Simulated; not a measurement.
Here is a calculation.

The input input.yaml:

```yaml
crystal:
  lattice:
    - [-2.0437191904, 2.0437191904, 5.0633895075]
    - [2.0437191904, -2.0437191904, 5.0633895075]
    - [2.0437191904, 2.0437191904, -5.0633895075]
  atoms:
    - { symbol: Eu, position: [0.0, 0.0, 0.0], spin: 1.7111111111 }
    - { symbol: As, position: [0.36459661, 0.36459661, 0.0] }
    - { symbol: As, position: [0.63540339, 0.63540339, 0.0] }
    - { symbol: Ni, position: [0.25, 0.75, 0.5], spin: 0.2444444444 }
    - { symbol: Ni, position: [0.75, 0.25, 0.5], spin: 0.2444444444 }
hamiltonian:
  xc: pbe
  pseudopotentials: { kind: paw }
magnetization:
  spin_polarized: true
  initial_magnetization: 2.2
  spin_locking: { lock_magnetization: hard }
kpoints:
  mp_grid: { grid: [8, 8, 8] }
scf:
  occupations: { method: fermi_dirac, width: 0.05 }
  lower_state_search: "off"
output:
  forces: true
  stress: true
  eigenvalues: true
```

Potentials or basis: built-in PAW.

The run is started by

```console
$ dft run input.yaml --threads 2 --pin off --max-ram 5632MiB --backend cpu --events-out ev --progress --plain --runs-dir out
```

Problem. Predict the pressure.

Solution. 8.2 GPa.

Problem. Predict the largest force.

Solution. 0.502 eV/Å.

Forces in eV/Å, atoms in the order of the input:
```
Eu   0.000  0.000  0.000
As   0.000  0.000  0.502
As   0.000  0.000 -0.502
Ni   0.000  0.000  0.000
Ni   0.000  0.000  0.000
```

Caveat: spin-orbit coupling is left out, which moves the levels of the heavy elements; the total moment is fixed, so each spin has its own Fermi level; without U or exact exchange the f levels are misplaced, which can close gaps and shift moments and volumes; the starting moments weren't kept; the thresholds are loose for stress. The state reached can hang on the start; a lower one may exist.

Cost: the PBE single point behind this (5 atoms in its input) needed 85 s on 2 threads of Arm Neoverse V1, with a peak memory of 0.65 GiB. The host was shared, and the program was a development build.
